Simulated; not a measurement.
# CuTe: the cost of one run

Computed with an electronic-structure code (DFT PBE+U (U_eff = 7 eV on Cu d), plane waves, PAW, unless a step's input says otherwise).

2 further runs of the same task are left out: 2 that didn't finish.

## 1. Starting point

It takes space group Pmmn (No. 59, orthorhombic). Conventional cell: a = 3.100 Å, b = 4.020 Å, c = 6.860 Å, α = 90.00°, β = 90.00°, γ = 90.00°. Cu (site symmetry mm2) has 4 Te at 2.54 to 2.73 Å and 4 Cu at 2.63 Å as nearest neighbours. Te (site symmetry mm2) has 4 Cu at 2.54 to 2.73 Å as nearest neighbours.

Structure file:

```xyz
8
Lattice="3.1000 0.0000 6.8600 0.0000 4.0200 6.8600 0.0000 0.0000 13.7200" Properties=species:S:1:pos:R:3 pbc="T T T"
Cu    0.0000    2.0100   16.8001
Cu    1.5500    0.0000    3.7799
Te    0.0000    0.0000    1.5298
Te    1.5500    2.0100   19.0502
Cu    0.0000    2.0100    9.9401
Cu    1.5500    0.0000   10.6399
Te    0.0000    0.0000    8.3898
Te    1.5500    2.0100   12.1902
```

Magnetic order typed: antiferromagnetic, doubled cell 1/2 1/2 1/2.

An earlier series on this cell reached its lowest free state from «random orbitals: single harmonics, first filling», perhaps among other starts (it ended without moments).

## 2. From atoms, default search

File input.yaml:

```yaml
crystal:
  lattice:
    - [3.09999976, 0.0, 6.85999947]
    - [0.0, 4.01999969, 6.85999947]
    - [0.0, 0.0, 13.71999894]
  atoms:
    - { symbol: Cu, position: [0.0, 0.5, 0.9745], spin: 1.0 }
    - { symbol: Cu, position: [0.5, 0.0, 0.0255], spin: 1.0 }
    - { symbol: Te, position: [0.0, 0.0, 0.1115] }
    - { symbol: Te, position: [0.5, 0.5, 0.8885] }
    - { symbol: Cu, position: [0.0, 0.5, 0.4745], spin: -1.0 }
    - { symbol: Cu, position: [0.5, 0.0, 0.5255], spin: -1.0 }
    - { symbol: Te, position: [0.0, 0.0, 0.6115] }
    - { symbol: Te, position: [0.5, 0.5, 0.3885] }
basis:
  ecutwfc: 420
  ecutrho_ratio: 4
kpoints:
  mp_grid: { grid: [6, 6, 6] }
hamiltonian:
  xc: pbe
  hubbard:
    sites:
      - { site: 0, l: d, u_eff: 7.0 }
      - { site: 1, l: d, u_eff: 7.0 }
      - { site: 4, l: d, u_eff: 7.0 }
      - { site: 5, l: d, u_eff: 7.0 }
scf:
  occupations: { method: gaussian, width: 0.05 }
output:
  forces: true
  stress: true
  eigenvalues: true
  populations: true
  hubbard:
    sites:
      - { site: 0, l: d }
      - { site: 1, l: d }
      - { site: 4, l: d }
      - { site: 5, l: d }
  write_density: true
  write_potential: true
  elf: true
  volumetric_format: npy
magnetization:
  spin_polarized: true
```

On the command line:

```console
> dft run input.yaml --threads 4 --pin off --max-ram 6144MiB --backend cpu --events-out ev --progress --plain --runs-dir out
```

**Question.** How long does this run take on 4 threads of Arm Neoverse V2, shared host, and how much memory does it need?

About 34 s, with a peak of 1.8 GiB.
